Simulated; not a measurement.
Notes on SrPd₅

```
Pd Sr
1.0
     2.66947    4.62365    0.00000
    -2.66947    4.62365    0.00000
     0.00000    0.00000    4.35605
Pd Sr
5 1
Direct
  0.33330 0.33340 0.00000
  0.66660 0.66670 0.00000
  0.50000 0.50000 0.50000
  0.50000 0.00000 0.50000
  0.00000 0.50000 0.50000
  0.00000 0.00000 0.00000
```

Method: PBE, no spin polarisation; PAW, plane waves to 420 eV, 6×6×6 Γ-centred mesh, methfessel-paxton occupations (width 0.0157 eV), atoms fixed.

Question: Is there a gap?

Answer: It is a metal, with about 5.7 states/eV a cell as the mean within 0.25 eV of the Fermi level, mostly Pd d (83 %).

Question: Describe some of the short contacts.

Answer: Pd–Pd at 2.67 Å: least valence density 0.35 e/Å³ and ELF 0.22 there. Pd–Sr at 3.08 Å: least valence density 0.14 e/Å³ and ELF 0.08 there. Both are smooth PAW fields, read partly inside the augmentation spheres.

Question: Is it stable against the elements?

Answer: -0.34 eV an atom against the elements' usual phases (free molecules for gases, crystals otherwise, with no correction for O₂ or N₂), so it is bound against them; other compounds may still compete. Relaxing would lower it.

Question: What does the stress say?

Answer: The pressure is 7.9 GPa (compression positive), so with the atoms held at these fractions the cell would first expand.

Question: Which element gives electrons and which takes them?

Answer: Bader charges in e: Sr +1.37, Pd -0.27. In the mean Sr gives up most and Pd takes most.

Origin: a database entry at a rescaled volume.

Timing: the run behind this (6 atoms in its input) took 54 s of wall time on one thread (processor not recorded). The program was a development build.
